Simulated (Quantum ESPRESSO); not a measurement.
# TaSe2 (P-3m1) in Quantum ESPRESSO: notebook

One crystal, TaSe2, is run at these levels: LDA; tasks: single point, equation of state.

Everything below comes from runs of Quantum ESPRESSO 7.5. Logs are shortened: lines on timing, memory, paths and dates and some standing lists are left out, and cuts for length are marked.

## 1. The crystal as given

It takes space group P-3m1 (No. 164, trigonal). Conventional cell: a = 3.510 Å, b = 3.510 Å, c = 6.600 Å, α = 90.00°, β = 90.00°, γ = 120.00°. Ta (site symmetry -3m) has 6 Se at 2.60 Å as nearest neighbours. Se (site symmetry 3m) is surrounded by 3 Ta at 2.60 Å.

The cell is a database's computed one.

## 2. Single point, LDA, 22.06 Å³/atom

pw.in

```
&CONTROL
  calculation = 'scf'
  prefix = 'pwscf'
  outdir = './tmp'
  pseudo_dir = './pseudo'
  tstress = .true.
  disk_io = 'nowf'
/
&SYSTEM
  ibrav = 0
  nat = 3
  ntyp = 2
  ecutwfc = 56
  ecutrho = 448
  nbnd = 19
  occupations = 'smearing'
  smearing = 'fd'
  degauss = 0.00367493
/
&ELECTRONS
  conv_thr = 6d-10
  electron_maxstep = 120
  mixing_beta = 0.5
/
ATOMIC_SPECIES
Ta   180.9479 ta_lda_v1.uspp.F.UPF
Se    78.9710 se_lda_v1.uspp.F.UPF
CELL_PARAMETERS angstrom
   3.4381980296    0.0000000000    0.0000000000
  -1.7190990148    2.9775668369    0.0000000000
   0.0000000000    0.0000000000    6.4648753566
ATOMIC_POSITIONS crystal
Ta     0.0000000000    0.0000000000    0.0000000000
Se     0.3333333333    0.6666666667    0.2466072700
Se     0.6666666667    0.3333333333    0.7533927300
K_POINTS automatic
9 9 4 0 0 0
```

Potentials or basis: GBRV 1.5 LDA.

Command:

```bash
$ OMP_NUM_THREADS=1 mpirun -n 2 pw.x -nk 2 -in pw.in > pw.out
```

pw.out:

```text
This program is part of the open-source Quantum ESPRESSO suite
     for quantum simulation of materials; please cite
         "P. Giannozzi et al., J. Phys.:Condens. Matter 21 395502 (2009);
         "P. Giannozzi et al., J. Phys.:Condens. Matter 29 465901 (2017);
         "P. Giannozzi et al., J. Chem. Phys. 152 154105 (2020);
     in publications or presentations arising from this work. More details at

     Message from routine setup:
     using ibrav=0 with symmetry is DISCOURAGED, use correct ibrav instead

     K-points division:     npool     =       2
     Subspace diagonalization in iterative solution of the eigenvalue problem:
     a serial algorithm will be used

     G-vector sticks info
     --------------------
     sticks:   dense  smooth     PW     G-vecs:    dense   smooth      PW
     Sum        1285     649    199                71351    25331    4141

     Using Slab Decomposition

     bravais-lattice index     =            0
     lattice parameter (alat)  =       6.4973  a.u.
     unit-cell volume          =     446.6313 (a.u.)^3
     number of atoms/cell      =            3
     number of atomic types    =            2
     number of electrons       =        25.00
     number of Kohn-Sham states=           19
     kinetic-energy cutoff     =      56.0000  Ry
     charge density cutoff     =     448.0000  Ry
     scf convergence threshold =      6.0E-10
     mixing beta               =       0.5000
     number of iterations used =            8  plain     mixing
     Exchange-correlation= SLA  PZ   NOGX NOGC
                           (   1   1   0   0   0   0   0)

     celldm(1)=   6.497253  celldm(2)=   0.000000  celldm(3)=   0.000000
     celldm(4)=   0.000000  celldm(5)=   0.000000  celldm(6)=   0.000000

     crystal axes: (cart. coord. in units of alat)
               a(1) = (   1.000000   0.000000   0.000000 )
               a(2) = (  -0.500000   0.866025   0.000000 )
               a(3) = (   0.000000   0.000000   1.880309 )

     reciprocal axes: (cart. coord. in units 2 pi/alat)
               b(1) = (  1.000000  0.577350 -0.000000 )
               b(2) = (  0.000000  1.154701  0.000000 )
               b(3) = (  0.000000 -0.000000  0.531827 )

     PseudoPot. # 1 for Ta read from file:
     ta_lda_v1.uspp.F.UPF
     Pseudo is Ultrasoft + core correction, Zval = 13.0
     Generated by new atomic code, or converted to UPF format
     Using radial grid of  921 points,  7 beta functions with:
                l(1) =   0
                l(2) =   0
                l(3) =   1
                l(4) =   1
                l(5) =   2
                l(6) =   2
                l(7) =   3
     Q(r) pseudized with  6 coefficients,  rinner =    1.300   1.300   1.300
                                                       1.300   1.300   1.300
                                                       1.300

     PseudoPot. # 2 for Se read from file:
     se_lda_v1.uspp.F.UPF
     Pseudo is Ultrasoft + core correction, Zval =  6.0
     Generated by new atomic code, or converted to UPF format
     Using radial grid of  877 points,  6 beta functions with:
                l(1) =   0
                l(2) =   0
                l(3) =   1
                l(4) =   1
                l(5) =   2
                l(6) =   2
     Q(r) pseudized with  8 coefficients,  rinner =    1.300   1.300   1.300
                                                       1.300   1.300

     atomic species   valence    mass     pseudopotential
     Ta               13.00   180.94790     Ta( 1.00)
     Se                6.00    78.97100     Se( 1.00)

     12 Sym. Ops., with inversion, found

   Cartesian axes

     site n.     atom                  positions (alat units)
         1        Ta     tau(   1) = (   0.0000000   0.0000000   0.0000000  )
         2        Se     tau(   2) = (  -0.0000000   0.5773503   0.4636979  )
         3        Se     tau(   3) = (   0.5000000   0.2886751   1.4166113  )

     number of k points=    43  Fermi-Dirac smearing, width (Ry)=  0.0037
                       cart. coord. in units 2pi/alat
        k(    1) = (   0.0000000   0.0000000   0.0000000), wk =   0.0061728
        k(    2) = (   0.0000000   0.0000000   0.1329569), wk =   0.0123457
        k(    3) = (   0.0000000   0.0000000  -0.2659137), wk =   0.0061728
        k(    4) = (   0.0000000   0.1283001   0.0000000), wk =   0.0370370
        k(    5) = (   0.0000000   0.1283001   0.1329569), wk =   0.0370370
        k(    6) = (   0.0000000   0.1283001  -0.2659137), wk =   0.0370370
[... 35 lines left out ...]
        k(   42) = (  -0.1111111   0.4490502  -0.1329569), wk =   0.0740741
        k(   43) = (  -0.2222222   0.5132002  -0.1329569), wk =   0.0740741

     Dense  grid:    71351 G-vectors     FFT dimensions: (  45,  45,  90)

     Smooth grid:    25331 G-vectors     FFT dimensions: (  32,  32,  60)

     Initial potential from superposition of free atoms

     starting charge      24.9990, renormalised to      25.0000

     negative rho (up, down):  9.246E-02 0.000E+00
     Starting wfcs are   21 randomized atomic wfcs

     Self-consistent Calculation

     iteration #  1     ecut=    56.00 Ry     beta= 0.50
     Davidson diagonalization with overlap
     ethr =  1.00E-02,  avg # of iterations =  3.7

     Threshold (ethr) on eigenvalues was too large:
     Diagonalizing with lowered threshold

     Davidson diagonalization with overlap
     ethr =  2.50E-04,  avg # of iterations =  2.2

     negative rho (up, down):  9.500E-02 0.000E+00

     total energy              =    -228.46300422 Ry
     estimated scf accuracy    <       0.06712185 Ry

     iteration #  2     ecut=    56.00 Ry     beta= 0.50
     Davidson diagonalization with overlap
     ethr =  2.68E-04,  avg # of iterations =  2.0
[... 60 lines left out ...]
     iteration #  9     ecut=    56.00 Ry     beta= 0.50
     Davidson diagonalization with overlap
     ethr =  2.37E-11,  avg # of iterations =  5.3

     negative rho (up, down):  9.790E-02 0.000E+00

     End of self-consistent calculation

          k = 0.0000 0.0000 0.0000 (  3227 PWs)   bands (ev):

   -59.0110 -25.4772 -25.4741 -25.4741  -5.4202  -3.8661   2.9463   6.2231
     6.2231   8.3470   9.4710   9.6125   9.6125   9.7341   9.7341  13.8059
    13.8059  14.1484  14.8859

          k = 0.0000 0.0000 0.1330 (  3179 PWs)   bands (ev):

   -59.0110 -25.4773 -25.4741 -25.4741  -5.3383  -4.0129   3.3480   6.2330
     6.2330   7.1825   9.5599   9.5599   9.7283   9.7283  10.1357  13.9376
    13.9376  14.7309  15.1376
[... 223 lines left out ...]
          k = 0.0000 0.5132-0.1330 (  3162 PWs)   bands (ev):

   -59.0022 -25.6948 -25.5251 -25.4299  -3.8338  -3.3677   3.0952   4.7591
     5.5654   6.1453   6.6529   8.0506   8.6677  11.8174  12.1084  13.7998
    14.2791  15.1574  15.7840

          k =-0.1111 0.3208-0.1330 (  3149 PWs)   bands (ev):

   -59.0052 -25.6129 -25.5161 -25.4460  -4.2787  -3.7848   4.5148   4.6730
     5.3565   6.3969   7.0351   7.5804   9.8079  10.5285  11.8023  13.2504
    14.2253  16.8123  17.0222

          k =-0.1111 0.4491-0.1330 (  3167 PWs)   bands (ev):

   -59.0026 -25.6703 -25.5359 -25.4325  -3.7962  -3.5694   3.6364   4.6981
     5.6913   5.8861   6.8096   7.0026   9.6414  11.0972  12.1261  13.4114
    15.1226  15.3286  16.1266

          k =-0.2222 0.5132-0.1330 (  3162 PWs)   bands (ev):

   -59.0013 -25.6662 -25.5815 -25.4253  -3.5640  -3.3915   3.6735   4.5685
     5.3894   5.8968   6.1184   6.7093  10.3450  11.0612  11.9727  13.1091
    14.7027  15.3649  16.6773

     the Fermi energy is     9.6069 ev

!    total energy              =    -228.47371926 Ry
     estimated scf accuracy    <          2.9E-10 Ry
     smearing contrib. (-TS)   =      -0.00118478 Ry
     internal energy E=F+TS    =    -228.47253448 Ry

     The total energy is F=E-TS. E is the sum of the following terms:
     one-electron contribution =     -70.48554479 Ry
     hartree contribution      =      44.52171297 Ry
     xc contribution           =    -100.77200310 Ry
     ewald contribution        =    -101.73669956 Ry

     convergence has been achieved in   9 iterations

     Computing stress (Cartesian axis) and pressure

     negative rho (up, down):  9.790E-02 0.000E+00
          total   stress  (Ry/bohr**3)                   (kbar)     P=       16.21
   0.00003697   0.00000000   0.00000000            5.44        0.00        0.00
   0.00000000   0.00003697   0.00000000            0.00        5.44        0.00
   0.00000000   0.00000000   0.00025657            0.00        0.00       37.74

=------------------------------------------------------------------------------=
   JOB DONE.
=------------------------------------------------------------------------------=
```

Run time: 21 s. Hardware: 2 MPI ranks of Intel Xeon 6975P-C (Granite Rapids), shared host; peak memory 0.62 GiB.

Results:

```yaml
Free_energy: -3108.5433 eV
Pressure: 1.6 GPa
Band_gap_on_the_k_mesh: none (metal or under the smearing width)
```

## 3. Single point, LDA, 22.53 Å³/atom

pw.in, as its differences from that of step 2:

```diff
@@ -28,5 +28,5 @@
 CELL_PARAMETERS angstrom
-   3.4381980296    0.0000000000    0.0000000000
-  -1.7190990148    2.9775668369    0.0000000000
-   0.0000000000    0.0000000000    6.4648753566
+   3.4624114895    0.0000000000    0.0000000000
+  -1.7312057448    2.9985363083    0.0000000000
+   0.0000000000    0.0000000000    6.5104041478
 ATOMIC_POSITIONS crystal
```

Potentials or basis: GBRV 1.5 LDA.

Command:

```bash
$ OMP_NUM_THREADS=1 mpirun -n 2 pw.x -nk 2 -in pw.in > pw.out
```

Wall time 22 s (2 MPI ranks of Intel Xeon 6975P-C (Granite Rapids), shared host); peak memory 0.64 GiB.

Results (log left out):

| Property | Result |
| --- | --- |
| Free energy | -3108.5471 eV |
| Pressure | -0.8 GPa |
| Band gap on the k mesh | none (metal or under the smearing width) |

## 4. Single point, LDA, 23.00 Å³/atom

pw.in, as its differences from that of step 3:

```diff
@@ -28,5 +28,5 @@
 CELL_PARAMETERS angstrom
-   3.4624114895    0.0000000000    0.0000000000
-  -1.7312057448    2.9985363083    0.0000000000
-   0.0000000000    0.0000000000    6.5104041478
+   3.4862909440    0.0000000000    0.0000000000
+  -1.7431454721    3.0192165225    0.0000000000
+   0.0000000000    0.0000000000    6.5553049057
 ATOMIC_POSITIONS crystal
```

Command:

```bash
$ OMP_NUM_THREADS=1 mpirun -n 2 pw.x -nk 2 -in pw.in > pw.out
```

Run time: 22 s. Hardware: 2 MPI ranks of Intel Xeon 6975P-C (Granite Rapids), shared host; peak memory 0.64 GiB.

Results (log left out):

* Free energy: -3108.5305 eV
* Pressure: -3.0 GPa
* Band gap on the k mesh: none (metal or under the smearing width)

## 5. Single point, LDA, 23.47 Å³/atom

pw.in, as its differences from that of step 4:

```diff
@@ -28,5 +28,5 @@
 CELL_PARAMETERS angstrom
-   3.4862909440    0.0000000000    0.0000000000
-  -1.7431454721    3.0192165225    0.0000000000
-   0.0000000000    0.0000000000    6.5553049057
+   3.5098476785    0.0000000000    0.0000000000
+  -1.7549238393    3.0396172530    0.0000000000
+   0.0000000000    0.0000000000    6.5995988500
 ATOMIC_POSITIONS crystal
```

Command:

```bash
$ OMP_NUM_THREADS=1 mpirun -n 2 pw.x -nk 2 -in pw.in > pw.out
```

Run time: 25 s. Hardware: 2 MPI ranks of Intel Xeon 6975P-C (Granite Rapids), shared host; peak memory 0.66 GiB.

Results (log left out):

```
Free energy            : -3108.4957 eV
Pressure               : -4.9 GPa
Band gap on the k mesh : none (metal or under the smearing width)
```

## 6. Single point, LDA, 23.94 Å³/atom

pw.in, as its differences from that of step 5:

```diff
@@ -28,5 +28,5 @@
 CELL_PARAMETERS angstrom
-   3.5098476785    0.0000000000    0.0000000000
-  -1.7549238393    3.0396172530    0.0000000000
-   0.0000000000    0.0000000000    6.5995988500
+   3.5330923803    0.0000000000    0.0000000000
+  -1.7665461902    3.0597477552    0.0000000000
+   0.0000000000    0.0000000000    6.6433060764
 ATOMIC_POSITIONS crystal
```

Potentials or basis: GBRV 1.5 LDA.

Command:

```bash
$ OMP_NUM_THREADS=1 mpirun -n 2 pw.x -nk 2 -in pw.in > pw.out
```

It took 23 s on 2 MPI ranks of Intel Xeon 6975P-C (Granite Rapids), shared host; peak memory 0.66 GiB.

Results (log left out):

```
Free energy            : -3108.4447 eV
Pressure               : -6.7 GPa
Band gap on the k mesh : none (metal or under the smearing width)
```

## 7. Single point, LDA, 24.41 Å³/atom

pw.in, as its differences from that of step 6:

```diff
@@ -28,5 +28,5 @@
 CELL_PARAMETERS angstrom
-   3.5330923803    0.0000000000    0.0000000000
-  -1.7665461902    3.0597477552    0.0000000000
-   0.0000000000    0.0000000000    6.6433060764
+   3.5560351814    0.0000000000    0.0000000000
+  -1.7780175908    3.0796168039    0.0000000000
+   0.0000000000    0.0000000000    6.6864456363
 ATOMIC_POSITIONS crystal
```

Command:

```bash
$ OMP_NUM_THREADS=1 mpirun -n 2 pw.x -nk 2 -in pw.in > pw.out
```

It took 24 s on 2 MPI ranks of Intel Xeon 6975P-C (Granite Rapids), shared host; peak memory 0.68 GiB.

Results (log left out):

```
Free energy            : -3108.3791 eV
Pressure               : -8.3 GPa
Band gap on the k mesh : none (metal or under the smearing width)
```

## 8. Single point, LDA, 24.88 Å³/atom

pw.in, as its differences from that of step 7:

```diff
@@ -28,5 +28,5 @@
 CELL_PARAMETERS angstrom
-   3.5560351814    0.0000000000    0.0000000000
-  -1.7780175908    3.0796168039    0.0000000000
-   0.0000000000    0.0000000000    6.6864456363
+   3.5786856977    0.0000000000    0.0000000000
+  -1.7893428489    3.0992327264    0.0000000000
+   0.0000000000    0.0000000000    6.7290356103
 ATOMIC_POSITIONS crystal
```

Command:

```bash
$ OMP_NUM_THREADS=1 mpirun -n 2 pw.x -nk 2 -in pw.in > pw.out
```

Wall time 25 s (2 MPI ranks of Intel Xeon 6975P-C (Granite Rapids), shared host); peak memory 0.68 GiB.

It converged, with:

- Free energy: -3108.3004 eV
- Pressure: -9.7 GPa
- Band gap on the k mesh: none (metal or under the smearing width)

## 9. Equation of state, LDA

Potentials or basis: GBRV 1.5 LDA.

This step only gathers the single runs of the series.

What came out:

* Equilibrium volume: 22.38 Å³/atom
* Bulk modulus at fixed shape and positions: 114 GPa
* Pressure derivative of the bulk modulus: 4.3

Energy against volume, from the lowest point:
```
volume (Å³/atom)  energy (meV/atom)
          22.061               1.25
          22.531               0.00
          23.000               5.53
          23.469              17.11
          23.939              34.12
          24.408              56.00
          24.878              82.24
```

Caveat: the cell was scaled at fixed shape and fractional positions, which overstates the stiffness of a crystal with free parameters, most of all of layers and chains.
